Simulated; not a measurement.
# MgSc: strain and displacement

```
Mg Sc
1.0
     3.59645    0.00000    0.00000
     0.00000    3.59645    0.00000
     0.00000    0.00000    3.59645
Mg Sc
1 1
Direct
  0.00000 0.00000 0.00000
  0.50000 0.50000 0.50000
```

Atom numbers follow the list: Mg1, Sc2.

Conventional cell: a = 3.596 Å, b = 3.596 Å, c = 3.596 Å, α = 90.00°, β = 90.00°, γ = 90.00°. Around Mg (atom 1) lie 8 Sc at 3.11 Å. Around Sc (atom 2) lie 8 Mg at 3.11 Å.

The cell is the one relaxed in the Materials Project (mp-1174), not relaxed further here; entries there can be hypothetical.

Spin polarisation is left out, and whether a magnetic state lies lower isn't shown here.

All numbers below come from DFT, r2SCAN, all-electron LAPW, scalar-relativistic.

The runs use a Γ-centred 11×11×11 k mesh, Fermi–Dirac smearing of 0.03 eV, basis error target 1 meV/atom, no spin polarisation.

The unchanged cell is at 0.06 GPa, so energy changes include a term −P ΔV where the volume moves.

In a metal, stresses and small energies carry noise from the k mesh.

x, y and z are the Cartesian axes of the cell as listed; fractional coordinates follow a strain, and an engineering shear is twice the off-diagonal strain component.

Q: One change gave: energy change +3 meV/atom; stress change (xx, yy, zz, yz, xz, xy) -1.57, -1.57, -1.28, 0.00, 0.00, 0.00 GPa, compression positive. Which change was it?
A. x and y strained by -1.5 %, z held
B. atom 1 (Mg) moved by (0.0849, 0.0849, 0.0000) Å
C. x and y strained by +1.5 %, z held

A: C. For x and y strained by -1.5 %, z held: energy change +4 meV/atom; stress change (xx, yy, zz, yz, xz, xy) 1.79, 1.79, 1.44, 0.00, 0.00, 0.00 GPa, compression positive. For atom 1 (Mg) moved by (0.0849, 0.0849, 0.0000) Å: energy change +15 meV/atom; stress change (xx, yy, zz, yz, xz, xy) 0.15, 0.15, 0.29, 0.00, 0.00, 0.22 GPa, compression positive; change of the force on Mg1 (-0.361, -0.361, 0.000) eV/Å.

Q: What force constant does this one finite step give for Mg1 along its displacement (all its periodic images move with it)?

A: k = −ΔF·u/|u|² = 4.25 eV/Å², so the force pulls the atom back.

Run times: 4 timed runs behind this (inputs of 2 atoms) took 9.3 to 21 s of wall time each, on one thread (processor not recorded). The program was a development build.
